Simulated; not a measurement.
**A run on TiAl2 that went wrong**

The input below was meant for crystalline TiAl2, with r2SCAN, plane waves and PAW. Its settings were carried over from an input for a code that works in rydberg.

```yaml
crystal:
  lattice:
    - [1.97955, -6.0472, 0.0]
    - [1.97955, 6.0472, 0.0]
    - [0.0, 0.0, 4.0315]
  atoms:
    - { symbol: Ti, position: [0.649, 0.351, 0.0] }
    - { symbol: Ti, position: [0.351, 0.649, 0.0] }
    - { symbol: Al, position: [0.0, 0.0, 0.0] }
    - { symbol: Al, position: [0.824, 0.176, 0.5] }
    - { symbol: Al, position: [0.176, 0.824, 0.5] }
    - { symbol: Al, position: [0.5, 0.5, 0.5] }
basis:
  ecutwfc: 25
kpoints:
  mp_grid: { grid: [10, 10, 10] }
hamiltonian:
  xc: r2scan
scf:
  occupations: { method: gaussian, width: 0.1 }
  max_iter: 58
output:
  forces: true
  stress: true
  eigenvalues: true
```

Command:

```bash
dft run input.yaml --threads 1 --pin off --max-ram 2560MiB --backend cpu --events-out ev --progress --plain --runs-dir out
```

The program printed (HF is the Harris–Foulkes energy, dr2 the density residual in eV):

```text
Warning: basis.ecutwfc = 25 eV is below the records' recommended 500 eV, and the density's cutoff is lower with it unless basis.ecutrho_ratio is high enough to keep the records' density cutoff: compare with a run at a higher cutoff
Pseudopotential: Ti, paw, valence charge 12, recommended cutoff 500 eV (meta_gga)
Pseudopotential: Al, paw, valence charge 3, recommended cutoff 500 eV (meta_gga)
Crystal: 6 atoms, lattice volume = 96.520 Å³
Basis set: ecut = 25 eV, 27 PW (Γ), exchange–correlation on 48×48×32 points (64 copies of the dense FFT grid, shifted against one another)
Bands: 23, of which v1, the nominal top of the filled ones, is band 18 counted from 1 (17 counted from 0)
Symmetry: 8 space group operations
Space group: Cmmm (ITA 65), of the structure as read, at distance tolerance 4.6e-5 Å
k-points: 186 of 1000
PAW frozen core: Ti, regenerated for the run's functional (the file was generated under x = pbe(κ = 0.804, μ = 0.2195), c = pbe(β = 0.0667))
PAW frozen core: Al, regenerated for the run's functional (the file was generated under x = pbe(κ = 0.804, μ = 0.2195), c = pbe(β = 0.0667))
Initial density: superposition of atomic densities, corrected by the library's trained network
SCF iter   1: HF=-6666.082728 eV  Δρ=7.61e-1  dr2=7.32e2  dr2_τ=2.75e1
SCF iter   2: HF=-6068.899753 eV  Δρ=1.21e-1  dr2=3.84e1  dr2_τ=8.44e-2
SCF iter   3: HF=-6043.194084 eV  Δρ=2.45e-2  dr2=1.56e0  dr2_τ=1.42e-3
SCF iter   4: HF=-6042.133353 eV  Δρ=1.89e-3  dr2=1.13e-2  dr2_τ=6.95e-5
SCF iter   5: HF=-6042.128296 eV  Δρ=1.54e-4  dr2=5.18e-5  dr2_τ=2.92e-6
SCF iter   6: HF=-6042.128332 eV  Δρ=4.41e-5  dr2=6.21e-6  dr2_τ=2.26e-9  trunc=2
SCF iter   7: F=-6042.128331 eV  HF=-6042.128331 eV  Δρ=3.38e-6  dr2=2.63e-8  dr2_τ=5.83e-10
SCF 1 converged in 7 iterations: F = -6042.128331 eV  dr2 = 2.63e-8
SCF converged after 7 iterations
Free energy (F): -6042.128331 eV
E sigma→0 (E₀):  -6042.123428 eV
Entropy (-TS):   -0.009805 eV (-1.634 meV/atom)
Fermi energy:    20.973715 eV
--- Forces (eV/Å), atoms counted from 1 ---
  atom   1  Ti    -0.00000000    -4.22126243     0.00000000
  atom   2  Ti     0.00000000     4.22126243     0.00000000
  atom   3  Al    -0.00000000     0.00000000     0.00000000
  atom   4  Al    -0.00000000    -4.74737580     0.00000000
  atom   5  Al     0.00000000     4.74737580     0.00000000
  atom   6  Al    -0.00000000     0.00000000     0.00000000
--- Stress (GPa, compression-positive) ---
     -760.296201       0.000000      -0.000000
        0.000000    -715.829887       0.000000
       -0.000000       0.000000    -780.998478
  P = ⅓ Tr σ = -752.3749 GPa (-7523.749 kbar)
```

Question: What is the cause?
A. An unconverged density accepted at the iteration limit
B. Fixed occupations on a metal
C. A Hubbard U on a species that isn't in the cell
D. A smearing that washes the moments out
E. A cutoff meant in rydberg typed as eV

Answer: E. A bare number is read in eV; 1 Ry is 13.606 eV. The cure is a cutoff in eV, here the recommended one.

Fix (which also takes the iteration limit of the reference run):

```diff
 basis:
-  ecutwfc: 25
+  ecutwfc: 500
 scf:
-  max_iter: 58
```

With the mended input the run converges and gives no gap, a largest force of 0.968 eV/Å. The faulty run's energy lay 188 eV per atom higher.

The mended run took 66 s on 1 thread of Arm Neoverse V1, with other jobs on the host, peak memory 0.9 GiB.